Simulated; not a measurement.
Stress against strain in HgTe

```xyz
2
Lattice="0.0000 2.9215 2.9215 2.9215 0.0000 2.9215 2.9215 2.9215 0.0000" Properties=species:S:1:pos:R:3 pbc="T T T"
Hg    0.0000    0.0000    0.0000
Te    2.9215    2.9215    2.9215
```

Atom numbers follow the list: Hg1, Te2.

The geometry is COD entry 1538296, unchecked; take it as a test cell.

Spin–orbit coupling is left out, though it moves levels of the heavy atoms by tenths of an eV or more.

Computed with DFT, PBE, all-electron LAPW, scalar-relativistic.

The runs use a Γ-centred 10×10×10 k mesh, Fermi–Dirac smearing of 0.08 eV, basis error target 1 meV/atom, no spin polarisation.

The strain is applied along the Cartesian axes of the cell as listed (the other components stay zero). Fractional coordinates are held (clamped ions).

σ is the change of stress from the unstrained cell, whose pressure is 10.35 GPa (positive in compression); in σ tension is positive, so slopes are stress–strain coefficients at that pressure. In a metal the k mesh adds noise.

Only quantities that a quadratic follows smoothly over the whole series are listed; rougher ones are left out.

| εzz | σzz (GPa) | σxx (GPa) |
| --- | --- | --- |
| -0.0300 | -6.92 | -1.64 |
| -0.0200 | -4.37 | -1.05 |
| 0.0000 | 0.00 | 0.00 |
| 0.0100 | 1.82 | 0.48 |
| 0.0200 | 3.39 | 0.96 |
| 0.0300 | 4.73 | 1.43 |

Q: Fit the series and read off the stiffness at zero strain.

A: Least-squares fits y = p0 + p1 x + p2 x² to the rows give σzz (GPa): p1 = 194, p2 = -1200; σxx (GPa): p1 = 50.8, p2 = -110. So C11 = 194 GPa and C12 = 51 GPa, which gives B = (C11 + 2 C12)/3 = 99 GPa.

Q: One run, at εzz = -0.0100, is withheld. Predict its row.

A: The fits give -2.06, -0.53; the run gave -2.06, -0.51.

Cost: 7 timed runs behind this (inputs of 2 atoms) needed 16 to 46 s of wall time each (median 33 s), on one thread of Intel Xeon Platinum 8488C (Sapphire Rapids), where recorded. Launch command of the longest: `dft run input.yaml --threads 1 --pin off --max-ram 3072MiB --backend cpu --events-out ev --progress --plain --runs-dir out`. Some hosts were shared, so the times are rough. The program was a development build.
